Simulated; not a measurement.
# Relaxation of SrGa2H2

The start is SrGa2H2, a database structure at a slightly changed volume. Where does it settle when we relax the atoms in a fixed cell, and what is it like there?

Computed, not measured: unnamed code, DFT, PBE, spin-orbit coupling, plane waves, PAW.

## 1. The system as given

It takes space group P-3m1 (No. 164, trigonal). Conventional cell: a = 4.389 Å, b = 4.389 Å, c = 4.695 Å, α = 90.00°, β = 90.00°, γ = 120.00°. Around Ga (site symmetry 3m) lie 1 H at 1.69 Å. H (site symmetry 3m) has 1 Ga at 1.69 Å as nearest neighbours. Sr (site symmetry -3m) has 6 H at 2.58 Å as nearest neighbours.

As a file:

```
CELL_PARAMETERS angstrom
2.19469 3.80132 0.00000
-2.19469 3.80132 0.00000
0.00000 0.00000 4.69492
ATOMIC_POSITIONS crystal
Ga 0.33330 0.33340 0.46560
Ga 0.66670 0.66660 0.53440
H 0.33330 0.33340 0.10670
H 0.66670 0.66660 0.89330
Sr 0.00000 0.00000 0.00000
```

It starts from an earlier solution of the starting cell (checkpoint.read).

## 2. Relaxing

File input.yaml:

```yaml
crystal:
  lattice:
    - [2.194692, 3.801316, 0.0]
    - [-2.194692, 3.801316, 0.0]
    - [0.0, 0.0, 4.694919]
  atoms:
    - { symbol: Ga, position: [0.3333, 0.3334, 0.4656] }
    - { symbol: Ga, position: [0.6667, 0.6666, 0.5344] }
    - { symbol: H, position: [0.3333, 0.3334, 0.1067] }
    - { symbol: H, position: [0.6667, 0.6666, 0.8933] }
    - { symbol: Sr, position: [0.0, 0.0, 0.0] }
  symmetry: { tolerance: 0.0003 }
kpoints:
  mp_grid: { grid: [5, 5, 4], shift: [0, 0, 0] }
magnetization:
  noncollinear: true
  spin_orbit: true
scf:
  occupations: { method: cold, width: 0.018 }
  lower_state_search: "off"
hamiltonian:
  pseudopotentials: { kind: paw_fr }
  xc: pbe
basis:
  ecutwfc: 420
  fft_grid_basis: typed
relax:
  max_steps: 80
output:
  forces: true
  stress: true
  eigenvalues: true
  bader: true
  populations: true
  elf: true
  write_potential: true
  volumetric_format: npy
  dos:
    e_range: [-12, 8]
    de: 0.05
    projected: { site_lists: { Ga: [Ga], H: [H], Sr: [Sr] } }
    method: { smearing: { sigma: 0.1, scheme: gaussian } }
checkpoint:
  read: saved_state
```

Run with:

```
$ dft run input.yaml --threads 2 --pin off --max-ram 3584MiB --backend cpu --events-out ev --progress --plain --runs-dir out
```

Log, shortened:

```text
Warning: the atoms were moved onto the symmetric positions of the space group found under crystal.symmetry.tolerance 3.0e-4 (fractional; no operation is sought that the atoms, as they stand in a round, miss by more than twice it, and no atom is moved by as much as it), and the run uses [...]
Warning: output.stress: scf.convergence.dr2_threshold = 1e-7 eV (the SCF's general default) is looser than the 5e-10 eV advised for a printed stress (1e-10 eV for each atom of the cell: 5). What an SCF threshold leaves in a stress goes as its square root, and in the free energy as the [...]
Warning: checkpoint.read: basis.xc_grid differs: saved 1, current 2 (points along each axis for each point of the dense box; where the key is left out runs that use forces, runs that use the stress, dielectric runs by a finite field, finite-displacement phonons, runs of [...]
Warning: RAYON_NUM_THREADS=2 ignored (pool sized by the plan → 2); use --threads N
[...]
Pseudopotentials: kind: paw_fr
Pseudopotential: Ga, paw_fr, valence charge 13, recommended cutoff 420 eV (normal), Ga.paw#standard-fr
Pseudopotential: H, paw_fr, valence charge 1, recommended cutoff 420 eV (normal), H.paw#standard-fr
Pseudopotential: Sr, paw_fr, valence charge 10, recommended cutoff 420 eV (normal), Sr.paw#standard-fr
Functional definition: PBE
[...]
non-collinear run that drives no moment, with spin-orbit: no starting moment large enough to seed its density (crystal.atoms[].spin), no starting occupations that ask for one, no magnetisation constraint and no magnetic field, so the semilocal B_xc is pinned to zero
Crystal: 5 atoms, lattice volume = 78.337 Å³
Basis set: ecut = 420 eV, 1545 PW (Γ), exchange–correlation on 60×60×64 points (8 copies of the dense FFT grid, shifted against one another)
Bands: 48, of which v1, the nominal top of the filled ones, is band 38 counted from 1 (37 counted from 0)
Symmetry: 12 space group operations + 12 with time reversal
Magnetic group: BNS 164.86 (UNI 1316), of the structure as read, at distance tolerance 1.3e-3 Å
k-points: 17 of 100
Projection manifold: j_resolved (fully-relativistic pseudo-atomic orbitals)
[...]
SCF iter   1: F=—  HF=-11144.798030 eV  |F-HF|=—  |Δ(HF+E_count)|=         —  Δρ=1.50e-3  dr2=3.24e-4  dr2_m=0.00e0 (ungated)  ethr=8.54e-7  |M|=0.00e0 ∫|m|=0.00e0 μB  |m|>n=0.0e0 m-floor=0.0e0 τ_xc=0.0e0  β_m=0.30  ⟨swp⟩=3.4  Hψ=3325  notcnv=0
[...]
spin=Noncollinear: Resta preconditioning applied to the charge; magnetization (m_x, m_y, m_z) channels mix plain (no charge-response kernel on spin).
[...]
relax step   1: F+E_penalty+E_count = -11144.80059518 eV  Δ(F+E_penalty+E_count) = +0.000e0 eV  max|allowed force component| = 1.345e-1 eV/Å  Δτ_max = 0.0000 Å  (5 SCF iters, accepted)
Projection manifold: j_resolved (fully-relativistic pseudo-atomic orbitals)
[...]
spin=Noncollinear: Resta preconditioning applied to the charge; magnetization (m_x, m_y, m_z) channels mix plain (no charge-response kernel on spin).
[...]
SCF iter   4: F=—  HF=-11144.801009 eV  |F-HF|=—  |Δ(HF+E_count)|=   5.66e-7  S|Δr|=    0.00e0  Δρ=8.69e-5  dr2=3.94e-6  dr2_m=0.00e0 (ungated)  ethr=2.98e-9  |M|=0.00e0 ∫|m|=0.00e0 μB  |m|>n=0.0e0 m-floor=0.0e0 τ_xc=0.0e0  β_m=0.67  ⟨swp⟩=17.9  Hψ=4197  notcnv=0
```

## 3. The output, continued

The log, continued, shortened:

```text
SCF iter   5: F=-11144.801005 eV  HF=-11144.801005 eV  |F-HF|=1.60e-7  |Δ(HF+E_count)|=   3.94e-6  S|Δr|=    0.00e0  Δρ=2.09e-5  dr2=3.65e-7  dr2_m=0.00e0 (ungated)  ethr=2.98e-9  |M|=0.00e0 ∫|m|=0.00e0 μB  |m|>n=0.0e0 m-floor=0.0e0 τ_xc=0.0e0  ⟨swp⟩=12.0  Hψ=3659  notcnv=0
[...]
relax step   2: F+E_penalty+E_count = -11144.80100465 eV  Δ(F+E_penalty+E_count) = -4.095e-4 eV  max|allowed force component| = 1.207e-1 eV/Å  Δτ_max = 0.0368 Å  (5 SCF iters, dr2 threshold 1.13e-6 eV, accepted)
[...]
relax step   4: F+E_penalty+E_count = -11144.80330761 eV  Δ(F+E_penalty+E_count) = -1.415e-4 eV  max|allowed force component| = 1.532e-2 eV/Å  Δτ_max = 0.0023 Å  (3 SCF iters, dr2 threshold 1.91e-7 eV, accepted)
[...]
    - { symbol: H, position: [0.3333333333333333, 0.3333333333333333, 0.10185435084164343] }
    - { symbol: H, position: [0.6666666666666666, 0.6666666666666666, 0.8981456491583568] }
    - { symbol: Sr, position: [-1.5867633655612917e-34, 1.9160846127658093e-34, 0.0] }
--- Löwdin populations: 5 sites ---
  site symbol       q [e]
     0     Ga     13.5796
     1     Ga     13.5796
     2      H      1.2349
     3      H      1.2349
     4     Sr      8.1566
  spilling = 0.005644 (of n_electrons = 38.000000)
--- Bader charges: 5 sites ---
  site symbol  charge [e]  shift [e]  m_x [muB]  m_y [muB]  m_z [muB]
     0     Ga     -0.1676     0.0012     0.0000     0.0000     0.0000
     1     Ga     -0.1676     0.0012     0.0000     0.0000     0.0000
     2      H     -0.5371     0.0012     0.0000     0.0000     0.0000
     3      H     -0.5371     0.0012     0.0000     0.0000     0.0000
     4     Sr      1.4095     0.0000     0.0000     0.0000     0.0000
  estimated error of the sums over rays = 7.4e-4 e
```

It took 55 s on 2 threads, shared host; peak memory 0.56 GiB.

The steps of the relaxation:

```
step  energy from step 1 (eV/cell)  largest force component (eV/Å)
   1                        0.0000                          0.1345
   2                       -0.0004                          0.1207
   3                       -0.0026                          0.0408
   4                       -0.0027                          0.0153
   5                       -0.0027                          0.0002
```

Step 1 is the start.

The largest move, 0.02 Å, is shared by several atoms, H3 among them.

## 4. States by energy

Counts of states in windows (eV from the Fermi level; Gaussian smearing of 0.1 eV), total and projected:

```
from    to  total  Ga s  Ga p   H s
-8.0  -7.0   0.76  0.35  0.19  0.18
-7.0  -6.0   1.51  0.43  0.43  0.56
-6.0  -5.0   0.24  0.05  0.06  0.11
-5.0  -4.0   0.57  0.07  0.29  0.17
-4.0  -3.0   1.99  0.23  0.95  0.70
-3.0  -2.0   1.65  0.18  1.00  0.37
-2.0  -1.0   1.18  0.06  1.00  0.06
-1.0   0.0   0.64  0.00  0.57  0.01
 0.0   1.0   0.77  0.10  0.40  0.11
 1.0   2.0   1.18  0.24  0.45  0.10
```

The bands computed are complete only to about 2.2 eV above the Fermi level.

## 5. How the electrons are shared

Gathered by element (positive charge: electrons given up): Löwdin charges also hold the electrons that the projection spills.

```
element  atoms  Bader charge (e)  Bader volume (Å³)  Löwdin charge (e)
     Ga      2             -0.17               21.4              -0.58
      H      2             -0.54                8.3              -0.24
     Sr      1             +1.41               18.8              +1.84
```

The Löwdin projection spills 0.6 % of the electrons and depends on the orbitals chosen; where it disagrees with Bader's partition, neither is an observable.

## 6. Real-space fields

Maps in the plane spanned by a and c at height 0.667 along b (axes of the input's cell), one cell: a runs left to right (13 points from zero), c bottom to top (14 points), 90° apart. These are the smooth PAW fields, not the true ones near the nuclei.

Valence density. Ten steps from '0' (0.05 e/Å³) to '9' (33.20 e/Å³), finer at the low end (step k begins (100^(k/10) - 1)/99 of the way up):
```
0000000123100
0000000123100
0000000122100
0000000122100
0000001245310
0000001499621
0000011499521
0000001245310
0000000111100
0000000000000
0000000000000
0000000000000
0000000000000
0000000011000
```

ELF less spin currents. Values, 14 rows by 13 columns:
```
0.04 0.07 0.11 0.09 0.05 0.06 0.53 0.98 1.00 1.00 0.99 0.78 0.12
0.05 0.04 0.05 0.05 0.04 0.11 0.58 0.95 1.00 1.00 0.98 0.77 0.19
0.10 0.06 0.05 0.05 0.08 0.18 0.42 0.69 0.83 0.84 0.75 0.52 0.24
0.28 0.23 0.20 0.21 0.26 0.31 0.30 0.27 0.27 0.27 0.27 0.29 0.32
0.48 0.46 0.43 0.44 0.48 0.44 0.28 0.23 0.10 0.08 0.18 0.26 0.38
0.59 0.54 0.48 0.52 0.58 0.51 0.30 0.14 0.03 0.03 0.07 0.27 0.41
0.62 0.52 0.44 0.48 0.59 0.56 0.32 0.14 0.03 0.04 0.08 0.29 0.46
0.59 0.47 0.39 0.43 0.55 0.60 0.36 0.27 0.13 0.10 0.22 0.33 0.54
0.48 0.37 0.32 0.35 0.44 0.55 0.47 0.32 0.30 0.30 0.31 0.40 0.55
0.28 0.21 0.19 0.20 0.25 0.34 0.42 0.39 0.33 0.32 0.37 0.42 0.38
0.10 0.09 0.09 0.09 0.09 0.13 0.18 0.20 0.21 0.21 0.21 0.19 0.14
0.05 0.06 0.07 0.06 0.05 0.05 0.07 0.11 0.14 0.14 0.12 0.08 0.05
0.04 0.07 0.10 0.08 0.05 0.04 0.09 0.35 0.64 0.68 0.47 0.14 0.04
0.04 0.09 0.14 0.11 0.06 0.04 0.25 0.88 0.99 0.99 0.95 0.49 0.06
```

Atoms within 0.2 Å of the plane, in fractions of a and c: Ga at (0.67, 0.54), H at (0.67, 0.90).

At the density minimum on some short contacts:

```
contact  length (Å)  minimum at (fraction)  density (e/Å³)  ELF less spin currents
 Ga1–H3       1.701                   0.60           0.570                    0.50
```

```
fraction  Ga1–H3
     0.2      15
     0.3    3.94
     0.4     1.2
     0.5   0.661
     0.6    0.57
     0.7   0.678
     0.8   0.972
```

(Smooth valence density in e/Å³ at fractions of each contact.)

## 7. Results

| quantity | value |
| --- | --- |
| moves | 4 |
| energy gained | 0.5 meV/atom |
| largest move | 0.02 Å (H) |
| space group (0.01 Å), before / after | P-3m1 / P-3m1 |
| pressure left in the fixed cell | 0.7 GPa |
| character | metal |
| density of states, mean within 0.25 eV of the Fermi level | 0.4 per eV per cell |
| Bader charges | Ga -0.17, H -0.54, Sr +1.41 e |
| moments | none |

In words: In the fixed cell the largest move of an atom is 0.02 Å. The run held to 12 symmetry operations, so a lower structure without them is not ruled out. Bands cross the Fermi level: a metal; within 0.25 eV of the Fermi level the density of states averages 0.4 per eV per cell, mostly Ga p (68 %). Sr loses most charge (+1.41 e on average) and H gains most (-0.54 e). No moment forms. No starting moment was given, so this is set by the input, not found.

Limits of this run: the k mesh is coarse for a cell without a gap; the SCF threshold is loose for a stress.
